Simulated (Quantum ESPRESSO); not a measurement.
# LuAs (Fm-3m) in Quantum ESPRESSO: reference runs

Aim: a first look at LuAs with PBE, on the cell as given and on a disturbed one.

All numbers are computed with Quantum ESPRESSO 7.5; they aren't measurements. Logs are shortened: lines on timing, memory, paths and dates and some standing lists are left out, and cuts for length are marked.

## Step 1: The structure

Symmetry: Fm-3m, No. 225, cubic system. Conventional cell: a = 5.676 Å, b = 5.676 Å, c = 5.676 Å, α = 90.00°, β = 90.00°, γ = 90.00°. Around Lu (site symmetry m-3m) lie 6 As at 2.84 Å. As (site symmetry m-3m) has 6 Lu at 2.84 Å as nearest neighbours.

The cell is a database's computed one.

## Step 2: Single point, PBE

File pw.in:

```
&CONTROL
  calculation = 'scf'
  prefix = 'pwscf'
  outdir = './tmp'
  pseudo_dir = './pseudo'
  tprnfor = .true.
  tstress = .true.
  disk_io = 'low'
/
&SYSTEM
  ibrav = 0
  nat = 2
  ntyp = 2
  ecutwfc = 55
  ecutrho = 440
  nbnd = 22
  occupations = 'smearing'
  smearing = 'fd'
  degauss = 0.00367493
/
&ELECTRONS
  conv_thr = 4d-10
  electron_maxstep = 120
  mixing_beta = 0.5
/
ATOMIC_SPECIES
Lu   174.9668 Lu.paw.z_25.atompaw.wentzcovitch.v1.2.upf
As    74.9216 As.pbe-n-rrkjus_psl.0.2.UPF
CELL_PARAMETERS angstrom
   0.0000000000    2.8381907470    2.8381907470
   2.8381907470    0.0000000000    2.8381907470
   2.8381907470    2.8381907470    0.0000000000
ATOMIC_POSITIONS crystal
Lu     0.5000000000    0.5000000000    0.5000000000
As     0.0000000000    0.0000000000    0.0000000000
K_POINTS automatic
8 8 8 0 0 0
```

File pp_density.in:

```
&INPUTPP
  prefix = 'pwscf'
  outdir = './tmp'
  filplot = 'density.dat'
  plot_num = 0
/
&PLOT
  nfile = 1
  filepp(1) = 'density.dat'
  iflag = 3
  output_format = 6
  fileout = 'density.cube'
/
```

File pp_potential.in:

```
&INPUTPP
  prefix = 'pwscf'
  outdir = './tmp'
  filplot = 'potential.dat'
  plot_num = 11
/
&PLOT
  nfile = 1
  filepp(1) = 'potential.dat'
  iflag = 3
  output_format = 6
  fileout = 'potential.cube'
/
```

Potentials or basis: SSSP 1.3 efficiency PBE.

Launch:

```sh
OMP_NUM_THREADS=1 pw.x -in pw.in > pw.out
OMP_NUM_THREADS=1 pp.x -in pp_density.in > pp_density.out
OMP_NUM_THREADS=1 pp.x -in pp_potential.in > pp_potential.out
```

pw.out:

```text
This program is part of the open-source Quantum ESPRESSO suite
     for quantum simulation of materials; please cite
         "P. Giannozzi et al., J. Phys.:Condens. Matter 21 395502 (2009);
         "P. Giannozzi et al., J. Phys.:Condens. Matter 29 465901 (2017);
         "P. Giannozzi et al., J. Chem. Phys. 152 154105 (2020);
     in publications or presentations arising from this work. More details at

     file Lu.paw.z_25.atompaw.wentzcovitch.v1.2.upf: wavefunction(s)  6S 0P 5D 0D 0F renormalized
     Message from routine setup:
     using ibrav=0 with symmetry is DISCOURAGED, use correct ibrav instead

     G-vector sticks info
     --------------------
     sticks:   dense  smooth     PW     G-vecs:    dense   smooth      PW
     Sum        1735     859    253                47855    16889    2741

     Using Slab Decomposition

     bravais-lattice index     =            0
     lattice parameter (alat)  =       7.5850  a.u.
     unit-cell volume          =     308.5683 (a.u.)^3
     number of atoms/cell      =            2
     number of atomic types    =            2
     number of electrons       =        30.00
     number of Kohn-Sham states=           22
     kinetic-energy cutoff     =      55.0000  Ry
     charge density cutoff     =     440.0000  Ry
     scf convergence threshold =      4.0E-10
     mixing beta               =       0.5000
     number of iterations used =            8  plain     mixing
     Exchange-correlation= PBE
                           (   1   4   3   4   0   0   0)

     celldm(1)=   7.584998  celldm(2)=   0.000000  celldm(3)=   0.000000
     celldm(4)=   0.000000  celldm(5)=   0.000000  celldm(6)=   0.000000

     crystal axes: (cart. coord. in units of alat)
               a(1) = (   0.000000   0.707107   0.707107 )
               a(2) = (   0.707107   0.000000   0.707107 )
               a(3) = (   0.707107   0.707107   0.000000 )

     reciprocal axes: (cart. coord. in units 2 pi/alat)
               b(1) = ( -0.707107  0.707107  0.707107 )
               b(2) = (  0.707107 -0.707107  0.707107 )
               b(3) = (  0.707107  0.707107 -0.707107 )

     PseudoPot. # 1 for Lu read from file:
     Lu.paw.z_25.atompaw.wentzcovitch.v1.2.upf
     Pseudo is Projector augmented-wave + core cor, Zval = 25.0
     Generated using ATOMPAW code
     Shape of augmentation charge: BESSEL
     Using radial grid of 1118 points,  8 beta functions with:
                l(1) =   0
                l(2) =   0
                l(3) =   1
                l(4) =   1
                l(5) =   2
                l(6) =   2
                l(7) =   3
                l(8) =   3
     Q(r) pseudized with 0 coefficients

     PseudoPot. # 2 for As read from file:
     As.pbe-n-rrkjus_psl.0.2.UPF
     Pseudo is Ultrasoft + core correction, Zval =  5.0
     Generated using "atomic" code by A. Dal Corso  v.5.0.99 svn rev. 10869
     Using radial grid of 1209 points,  4 beta functions with:
                l(1) =   0
                l(2) =   0
                l(3) =   1
                l(4) =   1
     Q(r) pseudized with 0 coefficients

     atomic species   valence    mass     pseudopotential
     Lu               25.00   174.96680     Lu( 1.00)
     As                5.00    74.92160     As( 1.00)

     48 Sym. Ops., with inversion, found

   Cartesian axes

     site n.     atom                  positions (alat units)
         1        Lu     tau(   1) = (   0.7071068   0.7071068   0.7071068  )
         2        As     tau(   2) = (   0.0000000   0.0000000   0.0000000  )

     number of k points=    29  Fermi-Dirac smearing, width (Ry)=  0.0037
                       cart. coord. in units 2pi/alat
        k(    1) = (   0.0000000   0.0000000   0.0000000), wk =   0.0039062
        k(    2) = (   0.0883883   0.0883883  -0.0883883), wk =   0.0312500
        k(    3) = (   0.1767767   0.1767767  -0.1767767), wk =   0.0312500
        k(    4) = (   0.2651650   0.2651650  -0.2651650), wk =   0.0312500
        k(    5) = (  -0.3535534  -0.3535534   0.3535534), wk =   0.0156250
        k(    6) = (   0.1767767   0.0000000   0.0000000), wk =   0.0234375
[... 21 lines left out ...]
        k(   28) = (  -0.7071068   0.1767767  -0.0000000), wk =   0.0468750
        k(   29) = (  -0.7071068   0.3535534   0.0000000), wk =   0.0234375

     Dense  grid:    47855 G-vectors     FFT dimensions: (  54,  54,  54)

     Smooth grid:    16889 G-vectors     FFT dimensions: (  36,  36,  36)

     Initial potential from superposition of free atoms

     starting charge      29.9960, renormalised to      30.0000
     Starting wfcs are   36 randomized atomic wfcs

     Self-consistent Calculation

     iteration #  1     ecut=    55.00 Ry     beta= 0.50
     Davidson diagonalization with overlap
     ethr =  1.00E-02,  avg # of iterations =  6.3

     Threshold (ethr) on eigenvalues was too large:
     Diagonalizing with lowered threshold

     Davidson diagonalization with overlap
     ethr =  3.39E-04,  avg # of iterations =  3.3

     total energy              =   -1098.54633033 Ry
     estimated scf accuracy    <       0.09825152 Ry

     iteration #  2     ecut=    55.00 Ry     beta= 0.50
     Davidson diagonalization with overlap
     ethr =  3.28E-04,  avg # of iterations =  2.1
[... 50 lines left out ...]
     total energy              =   -1098.57554732 Ry
     estimated scf accuracy    <          1.1E-09 Ry

     iteration # 10     ecut=    55.00 Ry     beta= 0.50
     Davidson diagonalization with overlap
     ethr =  3.74E-12,  avg # of iterations =  2.8

     End of self-consistent calculation

          k = 0.0000 0.0000 0.0000 (  2109 PWs)   bands (ev):

   -43.7928 -14.4046 -14.4046 -14.4046   0.7651   7.4965   7.4965   7.4965
     7.5335   7.5785   7.5785   7.5785  12.9849  12.9849  12.9849  13.8617
    13.8617  13.8617  14.7490  14.7490  15.7277  20.5301

          k = 0.0884 0.0884-0.0884 (  2118 PWs)   bands (ev):

   -43.7923 -14.4251 -14.4066 -14.4066   0.9584   7.4908   7.5044   7.5044
     7.5364   7.5736   7.5736   7.5787  11.4400  12.1251  12.1251  14.2063
    14.2063  14.2383  15.8189  15.8189  17.0055  21.1569
[... 13 lines left out ...]
          k =-0.3536-0.3536 0.3536 (  2120 PWs)   bands (ev):

   -43.7892 -14.5413 -14.4177 -14.4177   2.4849   7.2604   7.5453   7.5453
     7.5490   7.5677   7.5677   7.5800   7.5893  10.2418  10.2418  16.0925
    16.5730  16.5730  16.6103  19.6473  19.6473  21.2984

          k = 0.1768 0.0000 0.0000 (  2125 PWs)   bands (ev):

   -43.7921 -14.4232 -14.4114 -14.4114   1.0130   7.4979   7.5027   7.5027
     7.5374   7.5740   7.5743   7.5743  10.9814  12.2500  12.2500  13.4397
    14.8975  15.0535  15.0535  15.4506  18.0235  21.3717

          k = 0.2652 0.0884-0.0884 (  2117 PWs)   bands (ev):

   -43.7911 -14.4590 -14.4181 -14.4151   1.3986   7.4893   7.5151   7.5220
     7.5434   7.5630   7.5670   7.5748   9.7434  11.2695  11.5713  13.6484
    15.2056  15.3414  16.4610  16.9005  19.7777  21.8597
[... 19 lines left out ...]
          k =-0.0884-0.2652 0.2652 (  2125 PWs)   bands (ev):

   -43.7902 -14.4902 -14.4291 -14.4111   1.7974   7.4762   7.5286   7.5418
     7.5484   7.5539   7.5622   7.5759   8.8729  10.6812  10.7253  14.9655
    15.0155  16.0450  16.8434  18.7287  19.5462  21.9599

          k = 0.0000-0.1768 0.1768 (  2123 PWs)   bands (ev):

   -43.7915 -14.4484 -14.4186 -14.4064   1.2527   7.4872   7.5091   7.5196
     7.5409   7.5647   7.5708   7.5766  10.2733  11.3644  11.5250  14.2990
    15.0033  15.0336  15.3382  17.5186  18.5419  21.9048

          k = 0.3536 0.0000 0.0000 (  2141 PWs)   bands (ev):

   -43.7904 -14.4653 -14.4277 -14.4277   1.5708   7.5142   7.5142   7.5180
     7.5478   7.5634   7.5651   7.5651   9.2648  11.6871  11.6871  12.6519
    15.2852  16.0346  16.6659  16.6659  20.6315  21.9113

          k = 0.4419 0.0884-0.0884 (  2120 PWs)   bands (ev):

   -43.7894 -14.4931 -14.4373 -14.4344   1.9215   7.5089   7.5239   7.5479
     7.5539   7.5545   7.5619   7.5660   8.7754  10.7708  11.2869  13.0542
    15.9331  16.4718  17.3038  17.5855  19.0109  21.9990
[... 7 lines left out ...]
          k =-0.0884-0.4419 0.4419 (  2132 PWs)   bands (ev):

   -43.7886 -14.5107 -14.4647 -14.4274   2.4039   7.5063   7.5488   7.5515
     7.5584   7.5611   7.5666   7.5788   8.1866   9.7031  10.4553  15.0046
    16.2770  16.2840  17.5644  18.9237  19.1777  21.7037

          k = 0.0000-0.3536 0.3536 (  2119 PWs)   bands (ev):

   -43.7892 -14.5007 -14.4561 -14.4178   2.1894   7.4959   7.5363   7.5541
     7.5549   7.5561   7.5575   7.5708   8.3581  10.0665  10.4292  15.4701
    16.0681  16.3369  16.5393  18.1929  20.9565  21.8129

          k = 0.5303-0.0000 0.0000 (  2120 PWs)   bands (ev):

   -43.7887 -14.5035 -14.4440 -14.4440   1.9924   7.5172   7.5172   7.5533
     7.5587   7.5598   7.5614   7.5614   8.8245  11.4989  11.4989  12.0418
    15.7259  16.0179  17.4385  17.4385  18.5478  23.6506

          k =-0.0884-0.6187 0.6187 (  2135 PWs)   bands (ev):

   -43.7882 -14.5111 -14.4567 -14.4460   2.1482   7.5140   7.5219   7.5501
     7.5612   7.5628   7.5628   7.5649   8.9695  10.4480  11.2435  12.6964
    16.0327  16.3632  17.3266  17.4755  18.4914  22.7544

          k = 0.0000-0.5303 0.5303 (  2141 PWs)   bands (ev):

   -43.7882 -14.4990 -14.4805 -14.4391   2.3181   7.5113   7.5367   7.5505
     7.5560   7.5644   7.5650   7.5717   9.1486   9.2728  10.7996  13.6267
    16.6320  16.8338  17.2528  17.6513  19.0635  22.0619

          k =-0.7071 0.0000 0.0000 (  2100 PWs)   bands (ev):

   -43.7880 -14.5183 -14.4508 -14.4508   2.0982   7.5149   7.5149   7.5492
     7.5606   7.5625   7.5625   7.5653   9.0445  11.4804  11.4804  11.8212
    15.1944  15.9289  17.4432  17.4432  18.5365  23.4113

          k = 0.3536 0.1768 0.0000 (  2111 PWs)   bands (ev):

   -43.7901 -14.4826 -14.4360 -14.4184   1.7796   7.4947   7.5215   7.5404
     7.5499   7.5546   7.5630   7.5712   8.9720  10.8291  10.9013  13.9350
    15.6972  16.2817  16.4542  18.1326  19.7861  21.7434

          k =-0.2652-0.4419 0.6187 (  2126 PWs)   bands (ev):

   -43.7891 -14.5082 -14.4483 -14.4252   2.2160   7.4994   7.5390   7.5508
     7.5541   7.5604   7.5623   7.5699   8.3181  10.1133  10.5183  14.5931
    16.2513  16.6071  17.3041  18.1025  19.9698  21.2168
[... 13 lines left out ...]
          k =-0.0884-0.4419 0.6187 (  2142 PWs)   bands (ev):

   -43.7882 -14.5013 -14.4713 -14.4433   2.3323   7.5131   7.5367   7.5488
     7.5588   7.5613   7.5645   7.5752   8.8545   9.6658  10.3903  14.2982
    15.9794  16.6130  17.4472  17.8444  19.6707  21.9518

          k = 0.0000-0.3536 0.5303 (  2128 PWs)   bands (ev):

   -43.7884 -14.4979 -14.4762 -14.4353   2.3673   7.5120   7.5422   7.5504
     7.5558   7.5632   7.5644   7.5773   8.5554   9.6739  10.3219  15.2102
    15.4808  16.5354  17.2555  18.3908  20.1145  21.9517

          k =-0.7071 0.1768-0.0000 (  2142 PWs)   bands (ev):

   -43.7881 -14.5084 -14.4607 -14.4524   2.2211   7.5158   7.5229   7.5489
     7.5595   7.5614   7.5652   7.5684   9.1585  10.3605  10.3991  13.4055
    15.5885  16.9789  17.1674  17.4490  18.8492  22.6361

          k =-0.7071 0.3536 0.0000 (  2148 PWs)   bands (ev):

   -43.7881 -14.4846 -14.4846 -14.4539   2.3538   7.5161   7.5398   7.5398
     7.5593   7.5593   7.5651   7.5791   9.5604   9.5604   9.6342  15.4051
    15.4051  15.6796  17.4549  17.7174  21.4574  22.0249

     the Fermi energy is    12.2662 ev

!    total energy              =   -1098.57554732 Ry
     estimated scf accuracy    <          6.2E-11 Ry
     smearing contrib. (-TS)   =      -0.00017320 Ry
     internal energy E=F+TS    =   -1098.57537413 Ry

     The total energy is F=E-TS. E is the sum of the following terms:
     one-electron contribution =    -458.80458773 Ry
     hartree contribution      =     206.59793571 Ry
     xc contribution           =     -50.85030515 Ry
     ewald contribution        =    -303.22105642 Ry
     one-center paw contrib.   =    -492.29736054 Ry

     convergence has been achieved in  10 iterations

     Forces acting on atoms (cartesian axes, Ry/au):

     atom    1 type  1   force =     0.00000000   -0.00000000    0.00000000
     atom    2 type  2   force =    -0.00000000    0.00000000   -0.00000000

     Total force =     0.000000     Total SCF correction =     0.000000

     Computing stress (Cartesian axis) and pressure

          total   stress  (Ry/bohr**3)                   (kbar)     P=        8.76
   0.00005956   0.00000000   0.00000000            8.76        0.00        0.00
   0.00000000   0.00005956   0.00000000            0.00        8.76        0.00
   0.00000000   0.00000000   0.00005956            0.00        0.00        8.76

=------------------------------------------------------------------------------=
   JOB DONE.
=------------------------------------------------------------------------------=
```

It took 58 s on 1 thread of Arm Neoverse V1, shared host; peak memory 0.52 GiB.

What came out:

* Free energy: -14946.8818 eV
* Pressure: 0.9 GPa
* Band gap on the k mesh: none (metal or under the smearing width)

## Step 3: Single point, PBE (atoms moved at random, drawn with an rms of 0.05 Å)

Edit pw.in of step 2 so:

```diff
@@ -7,3 +7,3 @@
   tstress = .true.
-  disk_io = 'low'
+  disk_io = 'nowf'
 /
@@ -33,4 +33,4 @@
 ATOMIC_POSITIONS crystal
-Lu     0.5000000000    0.5000000000    0.5000000000
-As     0.0000000000    0.0000000000    0.0000000000
+Lu     0.4974560000    0.4988140000    0.5011370000
+As     0.0080130000   -0.0216850000   -0.0059610000
 K_POINTS automatic
```

Potentials or basis: SSSP 1.3 efficiency PBE.

Launch:

```sh
OMP_NUM_THREADS=1 pw.x -in pw.in > pw.out
```

It took 4.4 min on 1 thread of Arm Neoverse V1, shared host; peak memory 0.68 GiB.

It converged, with:

| Property | Result |
| --- | --- |
| Free energy | -14946.8620 eV |
| Pressure | 1.2 GPa |
| Largest force | 0.471 eV/Å |
| Band gap on the k mesh | none (metal or under the smearing width) |

Forces on the atoms (eV/Å):
```
Lu  -0.442  0.054 -0.155
As   0.442 -0.054  0.155
```

Stress tensor (GPa, compression positive):
```
 1.62  0.03 -0.09
 0.03  0.91  0.01
-0.09  0.01  0.99
```

Levels at points of the mesh, in eV from the Fermi level:
```csv
k point,band 12,band 13,band 14,band 15,band 16,band 17,band 18,band 19
"(0.00, 0.00, 0.00)",-4.67,0.63,0.64,0.66,1.61,1.70,1.72,2.51
"(0.00, 0.00, -0.50)",-4.67,-4.66,-2.01,-2.00,3.80,4.31,4.32,4.35
"(0.00, -0.50, -0.50)",-4.69,-3.21,-0.80,-0.77,-0.40,2.94,3.68,5.18
"(0.50, 0.50, 0.50)",-4.67,-4.66,-2.01,-2.00,3.82,4.31,4.32,4.36
"(-0.50, 0.00, 0.00)",-4.67,-4.66,-2.01,-2.00,3.81,4.31,4.32,4.35
"(0.00, -0.50, 0.00)",-4.67,-4.66,-2.01,-2.01,3.82,4.31,4.32,4.36
"(-0.50, 0.00, -0.50)",-4.69,-3.21,-0.94,-0.78,-0.26,2.94,3.69,5.19
"(-0.50, -0.50, 0.00)",-4.69,-3.21,-0.93,-0.78,-0.27,2.94,3.69,5.18
```

Spin-orbit coupling is left out, which matters for the levels of Lu.
